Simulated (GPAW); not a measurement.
Write an ASE script for GPAW 26.7.0 that does the following.

- Task: relaxation of cell and atoms
- Functional: PBEsol
- Potentials or basis: PAW data sets generated in the run's folder for this functional
- Cutoff: 600 eV
- Basis: pw
- k mesh: 7 × 7 × 5
- Occupations: fermi-dirac, width 0.05 eV
- Spin: no spin polarisation
- Target pressure: 2 GPa
- Maxiter: 150
- Optimizer: BFGS
- Fmax: 0.02 eV/Å
- Max steps: 60
- Target pressure: 2 GPa
- Convergence: density=1e-05 forces=0.0001

The system is TiMo.

```
Mo Ti
1.0
     1.59357   -2.36042    0.00000
     1.59357    2.36042    0.00000
     0.00000    0.00000    4.25072
Mo Ti
1 1
Direct
  0.00000 0.00000 0.00000
  0.50000 0.50000 0.50000
```

The cell comes from a database or a generator and needn't be the stable form of this composition.

The input as run:

run.py

```python
from ase import Atoms
from ase.filters import FrechetCellFilter
from ase.io import write
from ase.optimize import BFGS
from ase.units import GPa
from gpaw import GPAW, PW, setup_paths

setup_paths.insert(0, '.')

atoms = Atoms(['Mo', 'Ti'],
              cell=[[1.593572, -2.3604228448, 0.0],
                    [1.593572, 2.3604228448, 0.0],
                    [0.0, 0.0, 4.2507215034]],
              scaled_positions=[[0.0, 0.0, 0.0],
                                [0.5, 0.5, 0.5]],
              pbc=True)

calc = GPAW(mode=PW(600),
            xc='PBEsol',
            kpts={'size': (7, 7, 5), 'gamma': True},
            occupations={'name': 'fermi-dirac', 'width': 0.05},
            nbands=26,
            convergence={'density': 1e-05, 'forces': 0.0001},
            maxiter=150,
            txt='gpaw.txt')
atoms.calc = calc
opt = BFGS(FrechetCellFilter(atoms, scalar_pressure=2 * GPa), trajectory='relax.traj', logfile='-')
done = opt.run(fmax=0.02, steps=60)
calc.write('gs.gpw')
write('result.traj', atoms)
print('Converged:', done)
print('Cell:', atoms.cell.cellpar().round(4))
print('Volume:', round(atoms.get_volume(), 4))
print(atoms.get_scaled_positions().round(5))
```

Potentials or basis: PAW data sets generated in the run's folder for this functional, pw.

Command:

```console
$ gpaw-setup -f PBEsol Mo Ti
$ OMP_NUM_THREADS=1 python run.py
```

Results of the run:

```
Relaxed volume                                         : 15.21 Å³/atom
Relaxed cell                                           : a = 2.773 Å, b = 2.773 Å, c = 4.264 Å, α = 90.00°, β = 90.00°, γ = 111.92°
Space group after relaxing (to 0.05 Å)                 : Cmmm (No. 65)
Energy change on relaxing (the enthalpy is what falls) : -12.5 meV/atom
Ionic steps                                            : 10
Pressure after relaxing                                : 2.1 GPa
Band gap on the k mesh                                 : none (metal or under the smearing width)
```

Caveat: the real-space grid changes only in steps as the cell moves.

It took 71 s on 1 thread of AMD EPYC 9R45 96-Core Processor (Zen 5) (shared host), peak memory 0.28 GiB.
